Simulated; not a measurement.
**HBr (Fm-3m)**

Method: DFT PBE+D3(BJ), scalar-relativistic, plane waves, PAW.

Settings: cutoff 420 eV, Γ-centred mesh 16×16×16 on the computed 2-atom cell, Gaussian smearing of 0.10 eV; no spin polarisation.

The structure is relaxed at this level of theory with its symmetry kept. Whether it is the stable form of this composition wasn't checked.

Space group Fm-3m (No. 225). a = 4.813 Å, b = 4.813 Å, c = 4.813 Å, α = 90.00°, β = 90.00°, γ = 90.00°
| atom | site | symmetry | x | y | z |
| --- | --- | --- | --- | --- | --- |
| H | 4a | m-3m | 0.0000 | 0.0000 | 0.0000 |
| Br | 4b | m-3m | 0.5000 | 0.0000 | 0.0000 |

```json
{
 "Space group": "Fm-3m (No. 225)",
 "Volume per atom": "13.94 Å³",
 "Kohn–Sham band gap": "none (metal)",
 "Density of states at the Fermi level": "0.89 states/eV per cell",
 "Löwdin character within 0.5 eV of the Fermi level": "Br 4p 88 %, H 1s 11 %",
 "Bader charges (e)": "H (1 in the cell) 0.23, Br (1 in the cell) -0.23"
}
```

Timing: a run of the PBE+D3(BJ) single point behind this (2 atoms in its input) took 16 s on one thread of Arm Neoverse V1. The host was shared, and the program was a development build.
